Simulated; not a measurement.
# HfMg3 (Pmm2): reference runs

Aim: a first look at HfMg3 with PBE, on the cell as given and on a disturbed one.

Program: an electronic-structure code. These are calculated values, not measurements. Logs are shortened: lines on timing, memory, paths and dates and some standing lists are left out, and cuts for length are marked.

## (1) The structure

It takes space group Pmm2 (No. 25, orthorhombic). Conventional cell: a = 3.026 Å, b = 5.089 Å, c = 5.794 Å, α = 90.00°, β = 90.00°, γ = 90.00°. Hf (site symmetry mm2) has 2 Hf at 3.03 Å and 10 Mg at 3.12 to 3.28 Å as nearest neighbours. Around Mg (site symmetry mm2) lie 10 Mg at 3.03 to 3.35 Å and 2 Hf at 3.12 Å. Mg (site symmetry mm2) is surrounded by 8 Mg at 3.03 to 3.35 Å and 4 Hf at 3.13 Å. Mg (site symmetry mm2) is surrounded by 8 Mg at 3.03 to 3.17 Å and 4 Hf at 3.26 to 3.28 Å.

The cell comes from a database or a generator and needn't be the stable form of this composition.

## (2) Single point, PBE

The input, input.yaml:

```yaml
crystal:
  lattice:
    - [3.025734, 0.0, 0.0]
    - [0.0, 5.089323, 0.0]
    - [0.0, 0.0, 5.793508]
  atoms:
    - { symbol: Hf, position: [0.5, 0.0, 0.159882] }
    - { symbol: Mg, position: [0.5, 0.5, 0.849183] }
    - { symbol: Mg, position: [0.0, 0.5, 0.33285] }
    - { symbol: Mg, position: [0.0, 0.0, 0.658085] }
hamiltonian:
  xc: pbe
  pseudopotentials: { kind: paw }
kpoints:
  mp_grid: { grid: [9, 5, 5] }
scf:
  occupations: { method: fermi_dirac, width: 0.05 }
output:
  forces: true
  stress: true
  eigenvalues: true
```

Potentials or basis: built-in PAW.

Started as:

```sh
$ dft run input.yaml --threads 2 --pin off --max-ram 5120MiB --backend cpu --events-out ev --progress --plain --runs-dir out
```

Log:

```text
Warning: RAYON_NUM_THREADS=2 ignored (pool sized by the plan → 2); use --threads N
Engine: dft, x86_64-unknown-linux-gnu
Pseudopotentials: kind: paw
Pseudopotential: Hf, paw, valence charge 26, recommended cutoff 420 eV (normal), Hf.paw
Pseudopotential: Mg, paw, valence charge 10, recommended cutoff 420 eV (normal), Mg.paw
Functional definition: PBE
  parameter kappa = 0.804
  parameter beta = 0.06672455060314922
  exchange = pbe_x(kappa = kappa, mu = beta*pi^2/3)
  correlation = pbe_c(beta = beta)
Crystal: 4 atoms, lattice volume = 89.214 Å³
Basis set: ecut = 420 eV, 1713 PW (Γ), exchange–correlation on 48×72×80 points (8 copies of the dense FFT grid, shifted against one another)
Bands: 34, of which v1, the nominal top of the filled ones, is band 28 counted from 1 (27 counted from 0)
Symmetry: 4 space group operations
Space group: Pmm2 (ITA 25), of the structure as read, at distance tolerance 4.5e-5 Å
k-points: 45 of 225 (time reversal used)
Non-local potential: Hf, projectors of the file, l = 0: 3, l = 1: 2, l = 2: 2, l = 3: 3
Non-local potential: Mg, projectors of the file, l = 0: 3, l = 1: 2, l = 2: 1
PAW form: soft (Blöchl's): semilocal exchange-correlation on the pseudo side does not see the compensation charge
PAW one-centre angular grid: Hf, 590 points (default); XC on 64 Gauss nodes
PAW one-centre angular grid: Mg, 110 points (default); XC on 64 Gauss nodes
Initial density: superposition of atomic densities (neutral atoms: chi_scale 0, normalization atom), corrected by the library's trained network
Initial wavefunctions: pseudopotential atomic-orbital guess
Functional: x = pbe(κ = 0.804, μ = 0.2195149727645171), c = pbe(β = 0.06672455060314922)
SCF iter   1: F=—  HF=-21492.112524 eV  |F-HF|=—  |Δ(HF+E_count)|=         —  Δρ=3.07e-3  dr2=2.21e-2  ethr=1.77e-3  ⟨swp⟩=6.0  Hψ=6476  notcnv=0
preconditioner: auto → Kerker (q_TF=auto, 2.525 Å⁻¹)  [metal: Δε(μ)=0.021 eV  Ē_g=10.347 eV  σ=0.050 eV  W_gap=0.10  n_scr=26 (ndim 8)  ℏωp=19.3 eV  f_vac=0.000  D(μ)=3.96/eV (n_scr^D=38)]
SCF iter   2: F=—  HF=-21492.109388 eV  |F-HF|=—  |Δ(HF+E_count)|=   3.14e-3  Δρ=1.62e-3  dr2=6.03e-3  ethr=3.95e-5  ⟨swp⟩=1.2  Hψ=1975  notcnv=0
SCF iter   3: F=—  HF=-21492.108572 eV  |F-HF|=—  |Δ(HF+E_count)|=   8.16e-4  Δρ=4.38e-4  dr2=4.46e-4  ethr=1.08e-5  ⟨swp⟩=2.0  Hψ=2067  notcnv=0
SCF iter   4: F=—  HF=-21492.108385 eV  |F-HF|=—  |Δ(HF+E_count)|=   1.87e-4  Δρ=2.90e-4  dr2=1.66e-4  ethr=7.96e-7  ⟨swp⟩=2.0  Hψ=2666  notcnv=0
SCF iter   5: F=—  HF=-21492.108340 eV  |F-HF|=—  |Δ(HF+E_count)|=   4.51e-5  Δρ=7.76e-5  dr2=1.29e-5  ethr=2.97e-7  ⟨swp⟩=2.0  Hψ=2120  notcnv=0
SCF iter   6: F=—  HF=-21492.108321 eV  |F-HF|=—  |Δ(HF+E_count)|=   1.86e-5  Δρ=2.36e-5  dr2=9.55e-7  ethr=2.31e-8  ⟨swp⟩=2.0  Hψ=2666  notcnv=0
SCF iter   7: F=-21492.108321 eV  HF=-21492.108321 eV  |F-HF|=4.13e-8  |Δ(HF+E_count)|=   4.29e-7  Δρ=7.11e-6  dr2=6.75e-8  ethr=1.79e-10  ⟨swp⟩=3.2  Hψ=6822  notcnv=0
SCF 1 converged in 7 iterations: F = -21492.108321 eV  dr2 = 6.75e-8
SCF converged after 7 iterations
Free energy (F): -21492.108321 eV
Harris-Foulkes:  -21492.108321 eV  (|F-HF|=4.13e-8)
Internal energy: -21492.077922 eV  (E = F + TS)
E sigma→0 (E₀):  -21492.093121 eV
Entropy (-TS):   -0.030399 eV (-7.600 meV/atom)
Fermi energy:    9.231185 eV
--- Per-component energies (eV) ---
  E_band       = -1199.699685
  E_kinetic    = 648.081641
  E_local      = -11501.733401  (includes V_loc(G=0)·N_el)
  E_nonlocal   = -957.924228
  E_hartree    = 4823.331206
  E_xc         = -385.035834
  E_vxc        = -375.766241  (∫ρ·V_xc dr)
  E_paw        = -7803.615824  (= ΣΔE_a)
  E_vpaw       = 1340.982550  (= ΣTr[D̂ρ^β])
  E_aug_tail   = -0.000009  (compensation charges beyond the density's cutoff)
  E_ewald      = -6315.181472
  E_smearing   = -0.030399  (= −TS)
  E_closure    = -0.000000  (closes the sum)
  Σ components = -21492.108321   (vs F -21492.108321, Δ=0.00e0)
--- Forces (eV/Å), atoms counted from 1 ---
  atom   1  Hf     0.00000000     0.00000000    -0.05658502
  atom   2  Mg     0.00000000    -0.00000000     0.03042877
  atom   3  Mg     0.00000000     0.00000000     0.10730682
  atom   4  Mg     0.00000000    -0.00000000    -0.08110820
  max |Σ_I F_I| component: 4.24e-5 eV/Å
--- Stress (GPa, compression-positive) ---
        0.040939       0.000000      -0.000000
        0.000000       0.186003      -0.000000
       -0.000000      -0.000000       0.423054
  P = ⅓ Tr σ = 0.2167 GPa (2.167 kbar)
--- Band table (eV; the first three rows and the last of 45) ---
  k-point 0: bands = ["-66.5997", "-66.1852", "-66.1193", "-52.9356", "-33.3570", "-33.3539", "-33.3366", "-32.9582", "-32.9400", "-32.9020", "-32.8912", "-32.8643", "-32.8485", "-21.6882", "-21.6163", "-21.1409", "-2.9426", "-2.9426", "-2.9112", "-2.9030", "-2.8974", "-2.8866", "-2.8377", "2.2597", "6.1118", "7.1476", "7.3009", "8.1695", "8.9711", "9.5001", "12.5294", "12.9711", "13.1056", "13.1646"]
  k-point 1: bands = ["-66.5997", "-66.1852", "-66.1193", "-52.9356", "-33.3569", "-33.3539", "-33.3366", "-32.9582", "-32.9400", "-32.9019", "-32.8913", "-32.8643", "-32.8485", "-21.6882", "-21.6165", "-21.1409", "-2.9427", "-2.9426", "-2.9112", "-2.9030", "-2.8974", "-2.8866", "-2.8377", "2.4558", "5.1801", "7.2318", "7.9950", "8.1038", "9.2170", "9.7413", "11.9817", "12.4618", "13.1083", "13.1459"]
  k-point 2: bands = ["-66.5997", "-66.1852", "-66.1193", "-52.9356", "-33.3568", "-33.3539", "-33.3366", "-32.9582", "-32.9400", "-32.9019", "-32.8914", "-32.8643", "-32.8485", "-21.6882", "-21.6170", "-21.1409", "-2.9428", "-2.9425", "-2.9112", "-2.9030", "-2.8974", "-2.8867", "-2.8377", "3.0191", "4.0130", "7.4602", "7.8078", "8.7098", "9.5306", "9.7551", "12.1610", "12.3411", "13.1126", "13.1164"]
  k-point 44: bands = ["-66.5977", "-66.1832", "-66.1173", "-52.9012", "-33.3833", "-33.3541", "-33.3336", "-32.9695", "-32.9556", "-32.8987", "-32.8943", "-32.8889", "-32.8453", "-21.7469", "-21.6224", "-21.5490", "-2.9394", "-2.9388", "-2.9264", "-2.9105", "-2.8890", "-2.8732", "-2.8474", "6.7591", "7.1590", "7.9429", "8.0980", "8.9278", "9.2890", "9.6983", "10.1631", "10.9952", "12.3983", "12.9133"]
```

It took 9.8 s on 2 threads of Intel Xeon at 2.50GHz (Skylake/Cascade Lake), shared host; peak memory 0.41 GiB.

What came out:

- Free energy: -21492.1083 eV
- Pressure: 0.2 GPa
- Largest force: 0.107 eV/Å
- Band gap on the k mesh: none (metal or under the smearing width)

Forces on the atoms (eV/Å):
```
Hf   0.000  0.000 -0.057
Mg   0.000  0.000  0.030
Mg   0.000  0.000  0.107
Mg   0.000  0.000 -0.081
```

Stress tensor (GPa, compression positive):
```
0.04 0.00 0.00
0.00 0.19 0.00
0.00 0.00 0.42
```

The run has no spin-orbit coupling, so splittings on Hf are missing.

## (3) Single point, PBE (atoms moved at random, drawn with an rms of 0.05 Å)

The input, input.yaml:

```yaml
crystal:
  lattice:
    - [3.025734, 0.0, 0.0]
    - [0.0, 5.089323, 0.0]
    - [0.0, 0.0, 5.793508]
  atoms:
    - { symbol: Hf, position: [0.499355, 0.002089, 0.162759] }
    - { symbol: Mg, position: [0.510045, 0.501829, 0.853601] }
    - { symbol: Mg, position: [-0.005398, 0.500565, 0.328654] }
    - { symbol: Mg, position: [-0.013833, 0.00295, 0.651762] }
hamiltonian:
  xc: pbe
  pseudopotentials: { kind: paw }
kpoints:
  mp_grid: { grid: [9, 5, 5] }
scf:
  occupations: { method: fermi_dirac, width: 0.05 }
output:
  forces: true
  stress: true
  eigenvalues: true
  write_density: true
  write_potential: true
  elf: true
  volumetric_format: npy
```

Potentials or basis: built-in PAW.

Started as:

```sh
$ dft run input.yaml --threads 2 --pin off --max-ram 5120MiB --backend cpu --events-out ev --progress --plain --runs-dir out
```

Log:

```text
Warning: RAYON_NUM_THREADS=2 ignored (pool sized by the plan → 2); use --threads N
[... 9 set-up lines as earlier in the session ...]
Crystal: 4 atoms, lattice volume = 89.214 Å³
Basis set: ecut = 420 eV, 1713 PW (Γ), exchange–correlation on 48×72×80 points (8 copies of the dense FFT grid, shifted against one another)
Bands: 34, of which v1, the nominal top of the filled ones, is band 28 counted from 1 (27 counted from 0)
Symmetry: 1 space group operations
Space group: P1 (ITA 1), of the structure as read, at distance tolerance 4.5e-5 Å
k-points: 113 of 225 (time reversal used)
[... 8 set-up lines as earlier in the session ...]
SCF iter   1: F=—  HF=-21492.102431 eV  |F-HF|=—  |Δ(HF+E_count)|=         —  Δρ=3.10e-3  dr2=2.21e-2  ethr=1.77e-3  ⟨swp⟩=6.0  Hψ=16499  notcnv=0
preconditioner: auto → Kerker (q_TF=auto, 2.525 Å⁻¹)  [metal: Δε(μ)=0.020 eV  Ē_g=10.332 eV  σ=0.050 eV  W_gap=0.10  n_scr=26 (ndim 8)  ℏωp=19.3 eV  f_vac=0.000  D(μ)=3.93/eV (n_scr^D=38)]
SCF iter   2: F=—  HF=-21492.099317 eV  |F-HF|=—  |Δ(HF+E_count)|=   3.11e-3  Δρ=1.62e-3  dr2=5.87e-3  ethr=3.94e-5  ⟨swp⟩=1.1  Hψ=4868  notcnv=0
SCF iter   3: F=—  HF=-21492.098520 eV  |F-HF|=—  |Δ(HF+E_count)|=   7.97e-4  Δρ=4.39e-4  dr2=4.23e-4  ethr=1.05e-5  ⟨swp⟩=2.0  Hψ=5182  notcnv=0
SCF iter   4: F=—  HF=-21492.098336 eV  |F-HF|=—  |Δ(HF+E_count)|=   1.84e-4  Δρ=2.90e-4  dr2=1.57e-4  ethr=7.55e-7  ⟨swp⟩=2.0  Hψ=6682  notcnv=0
SCF iter   5: F=—  HF=-21492.098295 eV  |F-HF|=—  |Δ(HF+E_count)|=   4.04e-5  Δρ=7.59e-5  dr2=1.17e-5  ethr=2.80e-7  ⟨swp⟩=2.0  Hψ=5296  notcnv=0
SCF iter   6: F=—  HF=-21492.098302 eV  |F-HF|=—  |Δ(HF+E_count)|=   7.15e-6  Δρ=2.37e-5  dr2=8.84e-7  ethr=2.08e-8  ⟨swp⟩=2.0  Hψ=6685  notcnv=0
SCF iter   7: F=-21492.098302 eV  HF=-21492.098302 eV  |F-HF|=4.01e-8  |Δ(HF+E_count)|=   3.86e-7  Δρ=7.29e-6  dr2=6.81e-8  ethr=1.79e-10  ⟨swp⟩=7.2  Hψ=27243  notcnv=0
SCF 1 converged in 7 iterations: F = -21492.098302 eV  dr2 = 6.81e-8
SCF converged after 7 iterations
Free energy (F): -21492.098302 eV
Harris-Foulkes:  -21492.098302 eV  (|F-HF|=4.01e-8)
Internal energy: -21492.067965 eV  (E = F + TS)
E sigma→0 (E₀):  -21492.083134 eV
Entropy (-TS):   -0.030337 eV (-7.584 meV/atom)
Fermi energy:    9.223992 eV
--- Per-component energies (eV) ---
  E_band       = -1199.481968
  E_kinetic    = 648.235041
  E_local      = -11526.046902  (includes V_loc(G=0)·N_el)
  E_nonlocal   = -957.894661
  E_hartree    = 4835.564003
  E_xc         = -385.093688
  E_vxc        = -375.844652  (∫ρ·V_xc dr)
  E_paw        = -7803.634810  (= ΣΔE_a)
  E_vpaw       = 1340.942946  (= ΣTr[D̂ρ^β])
  E_aug_tail   = -0.000009  (compensation charges beyond the density's cutoff)
  E_ewald      = -6303.196938
  E_smearing   = -0.030337  (= −TS)
  E_closure    = 0.000000  (closes the sum)
  Σ components = -21492.098302   (vs F -21492.098302, Δ=0.00e0)
--- Forces (eV/Å), atoms counted from 1 ---
  atom   1  Hf    -0.09152506    -0.02940856    -0.22411933
  atom   2  Mg    -0.05345050     0.01273362    -0.06888732
  atom   3  Mg     0.05586040     0.04094708     0.20620540
  atom   4  Mg     0.08911526    -0.02427400     0.08684440
  max |Σ_I F_I| component: 4.32e-5 eV/Å
--- Stress (GPa, compression-positive) ---
        0.179813      -0.000120      -0.070935
       -0.000120       0.380894       0.031028
       -0.070935       0.031028       0.607674
  P = ⅓ Tr σ = 0.3895 GPa (3.895 kbar)
--- Band table (eV; the first three rows and the last of 113) ---
  k-point 0: bands = ["-66.6039", "-66.1892", "-66.1081", "-52.9251", "-33.3614", "-33.3581", "-33.3408", "-32.9625", "-32.9442", "-32.9050", "-32.8815", "-32.8524", "-32.8371", "-21.6765", "-21.6088", "-21.1340", "-2.9310", "-2.9306", "-2.9008", "-2.8917", "-2.8869", "-2.8774", "-2.8284", "2.2586", "6.0955", "7.1142", "7.3384", "8.1856", "8.9695", "9.5270", "12.5092", "12.9514", "13.0947", "13.1676"]
  k-point 1: bands = ["-66.6039", "-66.1892", "-66.1081", "-52.9251", "-33.3613", "-33.3581", "-33.3408", "-32.9625", "-32.9442", "-32.9050", "-32.8816", "-32.8524", "-32.8372", "-21.6765", "-21.6090", "-21.1340", "-2.9311", "-2.9306", "-2.9008", "-2.8917", "-2.8869", "-2.8775", "-2.8284", "2.4534", "5.1786", "7.2149", "8.0140", "8.1077", "9.2055", "9.7748", "11.9707", "12.4572", "13.0973", "13.1468"]
  k-point 2: bands = ["-66.6039", "-66.1892", "-66.1081", "-52.9251", "-33.3612", "-33.3581", "-33.3408", "-32.9625", "-32.9442", "-32.9049", "-32.8818", "-32.8524", "-32.8372", "-21.6765", "-21.6095", "-21.1340", "-2.9312", "-2.9306", "-2.9008", "-2.8917", "-2.8869", "-2.8775", "-2.8284", "3.0083", "4.0243", "7.4392", "7.8293", "8.7138", "9.5028", "9.7813", "12.1530", "12.3643", "13.1013", "13.1177"]
  k-point 112: bands = ["-66.6019", "-66.1872", "-66.1061", "-52.8906", "-33.3874", "-33.3584", "-33.3378", "-32.9737", "-32.9599", "-32.9020", "-32.8825", "-32.8789", "-32.8340", "-21.7411", "-21.6099", "-21.5415", "-2.9279", "-2.9267", "-2.9154", "-2.8999", "-2.8799", "-2.8623", "-2.8382", "5.9149", "7.3184", "7.5663", "8.5886", "8.7683", "9.4457", "10.6048", "11.0201", "11.5497", "12.5150", "13.4657"]
```

v_z.tsv:

```text
# z_ang	v_es[eV]	v_tot[eV]
# format = dft-planar-average/11
# xc	pbe
# density_cutoff_ev	1680
# datasets	Hf=:simpson_from_first_knot:soft	Mg=:simpson_from_first_knot:soft
# lattice	3.025734000	0.000000000	0.000000000
# lattice	0.000000000	5.089323000	0.000000000
# lattice	0.000000000	0.000000000	5.793508000
# sites	4
# site	72	1.510915402	0.010631596	0.942945569
# site	12	1.543260498	2.553969872	4.945344222
# site	12	-0.016332912	2.547536967	1.904059578
# site	12	-0.041854978	0.015013503	3.775988361
0.000000	7.274745e0	-1.284944e0
0.144838	6.438093e0	-2.583910e0
0.289675	5.218731e0	-4.370538e0
0.434513	3.925171e0	-6.276012e0
0.579351	2.832408e0	-8.024052e0
0.724189	2.017217e0	-9.423354e0
[... 32 lines left out ...]
5.503833	7.003294e0	-1.466627e0
5.648670	7.492416e0	-8.845967e-1
```

Wall time 48 s (2 threads of Intel Xeon at 2.50GHz (Skylake/Cascade Lake), shared host); peak memory 0.54 GiB.

Results:

```
Free energy            : -21492.0983 eV
Pressure               : 0.4 GPa
Largest force          : 0.244 eV/Å
Band gap on the k mesh : none (metal or under the smearing width)
```

Forces on the atoms (eV/Å):
```
Hf  -0.092 -0.029 -0.224
Mg  -0.053  0.013 -0.069
Mg   0.056  0.041  0.206
Mg   0.089 -0.024  0.087
```

Stress tensor (GPa, compression positive):
```
 0.18  0.00 -0.07
 0.00  0.38  0.03
-0.07  0.03  0.61
```

The run has no spin-orbit coupling, so splittings on Hf are missing.
